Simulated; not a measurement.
# AgAu: the effect of functional

AgAu:

```
CELL_PARAMETERS angstrom
1.43789 0.83017 4.66671
-1.43789 0.83017 4.66671
0.00000 -1.66033 4.66671
ATOMIC_POSITIONS crystal
Au 0.50000 0.50000 0.50000
Ag 0.00000 0.00000 0.00000
```

The cell comes from a database or a generator and needn't be the stable form of this composition.

The cell isn't the ideal one: volume scaled by 0.96.

Alike in all runs:

```yaml
Program: an electronic-structure code
Task: single point
Potentials_or_basis: all-electron LAPW, scalar-relativistic
Cutoff: 250 eV (chosen from the basis error)
Basis_error_allowed: 0.001 eV/atom
k_mesh: 11 × 11 × 11
Occupations: fermi-dirac, width 0.05 eV
Spin: no spin polarisation
```

```csv
functional,pressure (GPa)
LDA,-4.1
PBEsol,0.7
r2SCAN,?
```

What does the run with functional r2SCAN give?

Pressure 5.6 GPa.

Time and hardware: 3 timed runs behind this (inputs of 2 atoms) needed 2 to 2.4 min of wall time each, on one thread of Intel Xeon at 2.5 GHz (Skylake/Cascade Lake). The hosts were shared with other jobs. The program was a development build.
